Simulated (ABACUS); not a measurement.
Here is an ABACUS 3.10.1 calculation.

File INPUT:

```
INPUT_PARAMETERS
suffix              WN2
calculation         scf
basis_type          lcao
pseudo_dir          ./
orbital_dir         ./
symmetry            1
dft_functional      pbe
ecutwfc             100
pseudo_rcut         10
nspin               1
nbands              16
ks_solver           genelpa
smearing_method     fd
smearing_sigma      0.00367493
scf_thr             1e-07
scf_nmax            100
mixing_type         broyden
mixing_beta         0.7
cal_force           1
cal_stress          1
out_mul             1
out_chg             1
out_pot             2
out_elf             1
```

Contents of STRU:

```
ATOMIC_SPECIES
W 183.8400 W.upf
N 14.0070 N.upf

NUMERICAL_ORBITAL
W_confined-atom_7au_3s2p2d1f.orb
N_confined-atom_6au_2s2p1d.orb

LATTICE_CONSTANT
1.8897261246

LATTICE_VECTORS
1.4450000000 0.8342711390 5.4666666667
-1.4450000000 0.8342711390 5.4666666667
0.0000000000 -1.6685422780 5.4666666667

ATOMIC_POSITIONS
Direct

W
0.0
1
0.0000000000 0.0000000000 0.0000000000 1 1 1

N
0.0
2
0.8230000000 0.8230000000 0.8230000000 1 1 1
0.1770000000 0.1770000000 0.1770000000 1 1 1
```

KPT

```
K_POINTS
0
Gamma
11 11 11 0 0 0
```

Potentials or basis: PseudoDojo NC SR 0.4.1 PBE standard, DZP LCAO (the cutoffs set its grid).

Command:

```bash
$ OMP_NUM_THREADS=1 mpirun -np 4 abacus > log
```

(1) Predict the band gap on the k mesh.

(2) Predict the largest force.

(3) Predict the pressure.

Results:

(1) none (metal or under the smearing width).

(2) 0.405 eV/Å.

(3) -17.2 GPa.

Caveat: the atomic orbitals were generated for these runs and aren't a published set; so large a pressure means that the cell lies far from this level's equilibrium, or that cutoff or potentials fall short; the basis of atomic orbitals isn't converged, which shifts pressures, moduli and gaps.

The PBE single point behind this (3 atoms in its input) took 24 s on 4 MPI ranks of AMD EPYC 7B13 (Zen 3). The host was shared, so the time is rough.
